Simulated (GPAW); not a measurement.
# AlAs (F-43m) in GPAW: a series of runs

One crystal, AlAs, is run at these levels: PBEsol+D3(BJ), PBE+D3(BJ), AM05, GLLB-SC, PBE; tasks: phonons, gruneisen, band structure.

Program: GPAW 26.7.0. These are calculated values, not measurements. Logs are shortened: lines on timing, memory, paths and dates and some standing lists are left out, and cuts for length are marked. The log counts tension as positive stress, the text compression.

**What was measured.**

From a printed reference work, data compilation, for a bulk crystal of AlAs at 4 K: band gap 2.229 ± 0.001 eV (an exciton energy, a little under the gap).

How close the calculation comes is told below.

### Step 1. The structure

It takes space group F-43m (No. 216, cubic). The conventional cell has a = 5.661 Å, b = 5.661 Å, c = 5.661 Å, α = 90.00°, β = 90.00°, γ = 90.00°. As (site symmetry -43m) is surrounded by 4 Al at 2.45 Å. Around Al (site symmetry -43m) lie 4 As at 2.45 Å.

### Step 2. Phonons, PBEsol+D3(BJ)

run.py reads:

```python
import json
import numpy as np
from ase import Atoms
from ase.calculators.mixing import SumCalculator
from ase.constraints import FixSymmetry
from ase.filters import FrechetCellFilter
from ase.io import write
from ase.optimize import BFGS
from ase.spacegroup import crystal
from dftd3.ase import DFTD3
from phonopy import Phonopy
from phonopy.structure.atoms import PhonopyAtoms
from gpaw import GPAW, PW, setup_paths

setup_paths.insert(0, '.')

# As 4c
# Al 4a
atoms = crystal(['As', 'Al'],
                basis=[[0.25, 0.25, 0.25],
                       [0.0, 0.0, 0.0]],
                spacegroup=216, setting=1,  # F-43m
                cellpar=[5.6608, 5.6608, 5.6608, 90.0, 90.0, 90.0],
                primitive_cell=True)

calc = GPAW(mode=PW(600),
            xc='PBEsol',
            kpts={'size': (8, 8, 8), 'gamma': True},
            occupations={'name': 'fermi-dirac', 'width': 0.05},
            nbands=11,
            convergence={'density': 1e-06, 'eigenstates': 1e-09},
            maxiter=150,
            txt='gpaw.txt')
atoms.calc = SumCalculator([calc, DFTD3(method='pbesol', damping='d3bj')])
atoms.set_constraint(FixSymmetry(atoms))
BFGS(FrechetCellFilter(atoms), trajectory='relax.traj', logfile='-').run(fmax=0.005, steps=40)
atoms.set_constraint()
energy = atoms.get_potential_energy()
forces = atoms.get_forces()
stress = atoms.get_stress()
calc.write('gs.gpw')
write('result.traj', atoms)
print('Cell:', atoms.cell.cellpar().round(4))
print(atoms.get_scaled_positions().round(5))

def force_constants(scale):
    unit = PhonopyAtoms(symbols=atoms.get_chemical_symbols(), cell=atoms.cell[:] * scale**(1 / 3),
                        scaled_positions=atoms.get_scaled_positions())
    ph = Phonopy(unit, supercell_matrix=np.diag([1, 1, 1]), primitive_matrix=np.eye(3), symprec=1e-4)
    ph.generate_displacements(distance=0.02)
    forces = []
    for i, sc in enumerate(ph.supercells_with_displacements):
        a = Atoms(sc.symbols, cell=sc.cell, scaled_positions=sc.scaled_positions, pbc=True)
        c = GPAW(mode=PW(510),
                 xc='PBEsol',
                 kpts={'size': (8, 8, 8), 'gamma': True},
                 occupations={'name': 'fermi-dirac', 'width': 0.05},
                 nbands=11,
                 convergence={'density': 1e-06, 'eigenstates': 1e-09},
                 maxiter=150,
                 txt=f'disp-{scale:.3f}-{i:02d}.txt')
        a.calc = SumCalculator([c, DFTD3(method='pbesol', damping='d3bj')])
        f = a.get_forces()
        forces.append(f - f.mean(axis=0))
        print(f'displacement {i}: drift', f.mean(axis=0).round(5), flush=True)
    ph.forces = forces
    ph.produce_force_constants()
    ph.symmetrize_force_constants()
    return ph

qpoints = [[0.0, 0.0, 0.0]]
results = {}
for scale in [1.0]:
    ph = force_constants(scale)
    ph.run_qpoints(qpoints)
    nu = ph.qpoints.frequencies * 33.35641  # THz to cm^-1
    results[f'{scale:.3f}'] = nu.tolist()
    for qp, f in zip(qpoints, nu):
        print(scale, np.round(qp, 4), f.round(2))
json.dump(results, open('phonons.json', 'w'))
```

Potentials or basis: PAW data sets generated in the run's folder for this functional, pw.

Run with:

```bash
gpaw-setup -f PBEsol Al As
OMP_NUM_THREADS=1 python run.py
```

gpaw.txt:

```text
__  _  _
 | _ |_)|_||  |
 |__||  | ||/\| - 26.7.0

Input parameters:
  mode=PW(ecut=600.0),
  convergence={'density': 1e-06, 'eigenstates': 1e-09},
  kpts=MonkhorstPack(size=(8, 8, 8), gamma=True),
  maxiter=150,
  nbands=11,
  occupations=Occupations(name='fermi-dirac', width=0.05),
  xc=XC(name='PBEsol')

Diagonalizing LCAO Hamiltonian
Converting LCAO to pw mode

           As

       Al

Atoms  # Å, Bohr magnetons
|   | symbol |        x |         y |        z |    initial magnetic moments |
|---|--------|----------|-----------|----------|-----------------------------|
| 0 |     As | 1.415200 |  1.415200 | 1.415200 | ( 0.0000,  0.0000,  0.0000) |
| 1 |     Al | 0.000000 | -0.000000 | 0.000000 | ( 0.0000,  0.0000,  0.0000) |

Unit cell  # Å
| periodic |        x |        y |        z |  lengths |    angles |
|----------|----------|----------|----------|----------|-----------|
|      yes | 0.000000 | 2.830400 | 2.830400 | 4.002790 | 60.000000 |
|      yes | 2.830400 | 0.000000 | 2.830400 | 4.002790 | 60.000000 |
|      yes | 2.830400 | 2.830400 | 0.000000 | 4.002790 | 60.000000 |

Number of symmetries: 24
Symmetry operations  # r_c * U_cc + t_c -> r_c
|    | kind |            matrix            |
|----|------|------------------------------|
|  0 |  E   |  1, 0, 0,  0, 1, 0,  0, 0, 1 |
|  1 |  σ   |  1, 0, 0,  0, 0, 1,  0, 1, 0 |
|  2 |  σ   |  1, 0,-1,  0, 1,-1,  0, 0,-1 |
|  3 |  C3  |  1, 0,-1,  0, 0,-1,  0, 1,-1 |
|  4 |  C3  |  1,-1, 0,  0,-1, 1,  0,-1, 0 |
|  5 |  σ   |  1,-1, 0,  0,-1, 0,  0,-1, 1 |
|  6 |  σ   |  0, 1, 0,  1, 0, 0,  0, 0, 1 |
|  7 |  C3  |  0, 1, 0,  0, 0, 1,  1, 0, 0 |
|  8 |  C2  |  0, 1,-1,  1, 0,-1,  0, 0,-1 |
|  9 |  S4  |  0, 1,-1,  0, 0,-1,  1, 0,-1 |
| 10 |  C3  |  0, 0, 1,  1, 0, 0,  0, 1, 0 |
| 11 |  σ   |  0, 0, 1,  0, 1, 0,  1, 0, 0 |
| 12 |  S4  |  0, 0,-1,  1, 0,-1,  0, 1,-1 |
| 13 |  C3  |  0, 0,-1,  0, 1,-1,  1, 0,-1 |
| 14 |  S4  |  0,-1, 1,  1,-1, 0,  0,-1, 0 |
| 15 |  C2  |  0,-1, 1,  0,-1, 0,  1,-1, 0 |
| 16 |  C3  |  0,-1, 0,  1,-1, 0,  0,-1, 1 |
| 17 |  S4  |  0,-1, 0,  0,-1, 1,  1,-1, 0 |
| 18 |  S4  | -1, 1, 0, -1, 0, 1, -1, 0, 0 |
| 19 |  C3  | -1, 1, 0, -1, 0, 0, -1, 0, 1 |
| 20 |  C3  | -1, 0, 1, -1, 1, 0, -1, 0, 0 |
| 21 |  S4  | -1, 0, 1, -1, 0, 0, -1, 1, 0 |
[... 133 lines left out ...]
SCF iterations
|iter     | |      energy | eigst |  dens |
|---------|-|-------------|-------|-------|
|iter:   1| |  -10.204785 | -0.45 |       |
|iter:   2| |  -10.177824 | -2.68 | -0.83 |
|iter:   3| |  -10.047838 | -2.09 | -0.86 |
|iter:   4| |  -10.046237 | -3.52 | -1.49 |
|iter:   5| |  -10.046136c| -4.64 | -2.06 |
|iter:   6| |  -10.046135c| -6.17 | -2.87 |
|iter:   7| |  -10.046136c| -7.81 | -3.79 |
|iter:   8| |  -10.046136c| -8.82 | -4.19 |
|iter:   9| |  -10.046136c| -9.51c| -5.34 |
|iter:  10| |  -10.046136c|-10.03c| -5.82 |
|iter:  11| |  -10.046136c|-11.06c| -6.95c|

Converged in 11 steps
Energy contributions relative to reference atoms: (reference = -68049.570806)

Energy contributions:
  Kinetic:          19.059546
  Coulomb:         -17.010192
  Zero:             -0.017229
  External:          0.000000
  Xc:              -12.078260
  Entropy:          -0.000000
  Spinorbit:         0.000000
  ----------------------------
  Free energy:     -10.046136
  Extrapolated:    -10.046136

dipole moment: (-3.336467, 6.374115, -3.336467)  # |e|*Ang
[... 17 lines left out ...]
Gap: 1.319 eV
Transition (v -> c):
  (s=0, k=0, n=3, [0.00, 0.00, 0.00]) -> (s=0, k=24, n=4, [0.50, 0.50, 0.00])
Direct/indirect transitions are different
Direct gap: 1.975 eV
Transition at: (s=0, k=0, n=3, [0.00, 0.00, 0.00])

Stress tensor  # eV/Ang^3
|         x |         y |         z |
|-----------|-----------|-----------|
| -0.005323 | -0.000000 | -0.000000 |
| -0.000000 | -0.005323 | -0.000000 |
| -0.000000 | -0.000000 | -0.005323 |

Forces  # eV/Ang
|        x |        y |        z |
|----------|----------|----------|
| -0.00000 |  0.00000 | -0.00000 |  # As   0
|  0.00000 | -0.00000 | -0.00000 |  # Al   1

Interpolating wave functions to new cell

           As

       Al

Atoms  # Å, Bohr magnetons
|   | symbol |        x |         y |        z |    initial magnetic moments |
|---|--------|----------|-----------|----------|-----------------------------|
| 0 |     As | 1.413572 |  1.413572 | 1.413572 | ( 0.0000,  0.0000,  0.0000) |
| 1 |     Al | 0.000000 | -0.000000 | 0.000000 | ( 0.0000,  0.0000,  0.0000) |

Unit cell  # Å
| periodic |         x |         y |        z |  lengths |    angles |
|----------|-----------|-----------|----------|----------|-----------|
|      yes | -0.000000 |  2.827144 | 2.827144 | 3.998185 | 60.000000 |
|      yes |  2.827144 | -0.000000 | 2.827144 | 3.998185 | 60.000000 |
|      yes |  2.827144 |  2.827144 | 0.000000 | 3.998185 | 60.000000 |

Number of symmetries: 24
Symmetry operations  # r_c * U_cc + t_c -> r_c
|    | kind |            matrix            |
|----|------|------------------------------|
|  0 |  E   |  1, 0, 0,  0, 1, 0,  0, 0, 1 |
|  1 |  σ   |  1, 0, 0,  0, 0, 1,  0, 1, 0 |
|  2 |  σ   |  1, 0,-1,  0, 1,-1,  0, 0,-1 |
|  3 |  C3  |  1, 0,-1,  0, 0,-1,  0, 1,-1 |
|  4 |  C3  |  1,-1, 0,  0,-1, 1,  0,-1, 0 |
|  5 |  σ   |  1,-1, 0,  0,-1, 0,  0,-1, 1 |
|  6 |  σ   |  0, 1, 0,  1, 0, 0,  0, 0, 1 |
|  7 |  C3  |  0, 1, 0,  0, 0, 1,  1, 0, 0 |
|  8 |  C2  |  0, 1,-1,  1, 0,-1,  0, 0,-1 |
|  9 |  S4  |  0, 1,-1,  0, 0,-1,  1, 0,-1 |
| 10 |  C3  |  0, 0, 1,  1, 0, 0,  0, 1, 0 |
| 11 |  σ   |  0, 0, 1,  0, 1, 0,  1, 0, 0 |
| 12 |  S4  |  0, 0,-1,  1, 0,-1,  0, 1,-1 |
| 13 |  C3  |  0, 0,-1,  0, 1,-1,  1, 0,-1 |
| 14 |  S4  |  0,-1, 1,  1,-1, 0,  0,-1, 0 |
| 15 |  C2  |  0,-1, 1,  0,-1, 0,  1,-1, 0 |
| 16 |  C3  |  0,-1, 0,  1,-1, 0,  0,-1, 1 |
| 17 |  S4  |  0,-1, 0,  0,-1, 1,  1,-1, 0 |
| 18 |  S4  | -1, 1, 0, -1, 0, 1, -1, 0, 0 |
| 19 |  C3  | -1, 1, 0, -1, 0, 0, -1, 0, 1 |
| 20 |  C3  | -1, 0, 1, -1, 1, 0, -1, 0, 0 |
| 21 |  S4  | -1, 0, 1, -1, 0, 0, -1, 1, 0 |
[... 127 lines left out ...]
convergence criteria:
- Maximum integral of absolute [dens]ity change: 1e-06 electrons / valence electron
- Maximum integral of absolute [eigenst]ate change: 1e-09 eV^2 / valence electron
- Maximum [total energy] change in last 3 cyles: 0.0005 eV / valence electron
maximum number of iterations: 150

SCF iterations
|iter     | |      energy | eigst |  dens |
|---------|-|-------------|-------|-------|
|iter:   1| |  -10.045407 | -3.81 |       |
|iter:   2| |  -10.045371 | -6.25 | -2.59 |
|iter:   3| |  -10.045176c| -5.13 | -2.63 |
|iter:   4| |  -10.045169c| -6.61 | -3.32 |
|iter:   5| |  -10.045168c| -7.55 | -3.83 |
|iter:   6| |  -10.045168c| -8.59 | -4.39 |
|iter:   7| |  -10.045168c| -9.60c| -5.42 |
|iter:   8| |  -10.045168c|-10.41c| -5.88 |
|iter:   9| |  -10.045168c|-11.39c| -7.11c|

Converged in 9 steps
Energy contributions relative to reference atoms: (reference = -68049.570806)

Energy contributions:
  Kinetic:          19.426038
  Coulomb:         -17.310503
  Zero:             -0.017456
  External:          0.000000
  Xc:              -12.143247
  Entropy:          -0.000000
  Spinorbit:         0.000000
  ----------------------------
  Free energy:     -10.045168
  Extrapolated:    -10.045168

dipole moment: (-3.340676, 6.358447, -3.340676)  # |e|*Ang
[... 17 lines left out ...]
Gap: 1.313 eV
Transition (v -> c):
  (s=0, k=0, n=3, [0.00, 0.00, 0.00]) -> (s=0, k=24, n=4, [0.50, 0.50, 0.00])
Direct/indirect transitions are different
Direct gap: 2.002 eV
Transition at: (s=0, k=0, n=3, [0.00, 0.00, 0.00])

Stress tensor  # eV/Ang^3
|         x |         y |         z |
|-----------|-----------|-----------|
| -0.006975 | -0.000000 | -0.000000 |
| -0.000000 | -0.006975 |  0.000000 |
| -0.000000 |  0.000000 | -0.006975 |

Forces  # eV/Ang
|       x |        y |        z |
|---------|----------|----------|
| 0.00000 | -0.00000 |  0.00000 |  # As   0
| 0.00000 | -0.00000 | -0.00000 |  # Al   1

Interpolating wave functions to new cell

           As

       Al

Atoms  # Å, Bohr magnetons
|   | symbol |        x |         y |        z |    initial magnetic moments |
|---|--------|----------|-----------|----------|-----------------------------|
| 0 |     As | 1.407909 |  1.407909 | 1.407909 | ( 0.0000,  0.0000,  0.0000) |
| 1 |     Al | 0.000000 | -0.000000 | 0.000000 | ( 0.0000,  0.0000,  0.0000) |

Unit cell  # Å
| periodic |         x |         y |        z |  lengths |    angles |
|----------|-----------|-----------|----------|----------|-----------|
|      yes | -0.000000 |  2.815819 | 2.815819 | 3.982169 | 60.000000 |
|      yes |  2.815819 | -0.000000 | 2.815819 | 3.982169 | 60.000000 |
|      yes |  2.815819 |  2.815819 | 0.000000 | 3.982169 | 60.000000 |

Number of symmetries: 24
Symmetry operations  # r_c * U_cc + t_c -> r_c
|    | kind |            matrix            |
|----|------|------------------------------|
|  0 |  E   |  1, 0, 0,  0, 1, 0,  0, 0, 1 |
|  1 |  σ   |  1, 0, 0,  0, 0, 1,  0, 1, 0 |
|  2 |  σ   |  1, 0,-1,  0, 1,-1,  0, 0,-1 |
|  3 |  C3  |  1, 0,-1,  0, 0,-1,  0, 1,-1 |
|  4 |  C3  |  1,-1, 0,  0,-1, 1,  0,-1, 0 |
|  5 |  σ   |  1,-1, 0,  0,-1, 0,  0,-1, 1 |
|  6 |  σ   |  0, 1, 0,  1, 0, 0,  0, 0, 1 |
|  7 |  C3  |  0, 1, 0,  0, 0, 1,  1, 0, 0 |
|  8 |  C2  |  0, 1,-1,  1, 0,-1,  0, 0,-1 |
|  9 |  S4  |  0, 1,-1,  0, 0,-1,  1, 0,-1 |
| 10 |  C3  |  0, 0, 1,  1, 0, 0,  0, 1, 0 |
| 11 |  σ   |  0, 0, 1,  0, 1, 0,  1, 0, 0 |
| 12 |  S4  |  0, 0,-1,  1, 0,-1,  0, 1,-1 |
| 13 |  C3  |  0, 0,-1,  0, 1,-1,  1, 0,-1 |
| 14 |  S4  |  0,-1, 1,  1,-1, 0,  0,-1, 0 |
| 15 |  C2  |  0,-1, 1,  0,-1, 0,  1,-1, 0 |
| 16 |  C3  |  0,-1, 0,  1,-1, 0,  0,-1, 1 |
| 17 |  S4  |  0,-1, 0,  0,-1, 1,  1,-1, 0 |
| 18 |  S4  | -1, 1, 0, -1, 0, 1, -1, 0, 0 |
| 19 |  C3  | -1, 1, 0, -1, 0, 0, -1, 0, 1 |
| 20 |  C3  | -1, 0, 1, -1, 1, 0, -1, 0, 0 |
| 21 |  S4  | -1, 0, 1, -1, 0, 0, -1, 1, 0 |
[... 179 lines left out ...]
Gap: 1.292 eV
Transition (v -> c):
  (s=0, k=0, n=3, [0.00, 0.00, 0.00]) -> (s=0, k=24, n=4, [0.50, 0.50, 0.00])
Direct/indirect transitions are different
Direct gap: 2.097 eV
Transition at: (s=0, k=0, n=3, [0.00, 0.00, 0.00])

Stress tensor  # eV/Ang^3
|         x |         y |         z |
|-----------|-----------|-----------|
| -0.012926 | -0.000000 | -0.000000 |
| -0.000000 | -0.012926 | -0.000000 |
| -0.000000 | -0.000000 | -0.012926 |

Forces  # eV/Ang
|       x |        y |       z |
|---------|----------|---------|
| 0.00000 | -0.00000 | 0.00000 |  # As   0
| 0.00000 | -0.00000 | 0.00000 |  # Al   1

# Writing to gs.gpw (mode='')
```

Wall time 2.4 min (1 thread of Intel Xeon Platinum 8259CL at 2.50GHz (Skylake/Cascade Lake), shared host); peak memory 0.3 GiB.

What came out:

| Quantity | Value |
| --- | --- |
| Free energy | -10.6229 eV |
| Relaxed volume | 22.33 Å³/atom |
| Relaxed cell | a = 3.982 Å, b = 3.982 Å, c = 3.982 Å, α = 60.00°, β = 60.00°, γ = 60.00° |
| Space group after relaxing (to 0.05 Å) | F-43m (No. 216) |
| Pressure after relaxing | 0.0 GPa |
| Band gap on the k mesh | 1.29 eV, indirect (least direct gap 2.10 eV) |
| Highest phonon frequency at Γ, LO-TO splitting left out | 366 cm⁻¹ |
| Dispersion energy per atom | -0.292 eV |

Final structure:
```
As Al
1.0
     0.00000    2.81582    2.81582
     2.81582    0.00000    2.81582
     2.81582    2.81582    0.00000
As Al
1 1
Direct
  0.25000 0.25000 0.25000
  0.00000 0.00000 0.00000
```

Phonon frequencies in cm⁻¹ (negative: imaginary):
```tsv
q point	frequencies
(0.000, 0.000, 0.000)	0 0 0 366 366 366
```

Caveat: the cutoff is short for stress and forces, so pressures can be off by a GPa or more; the LO-TO splitting is left out.

(Continued in part 2 of 3.)
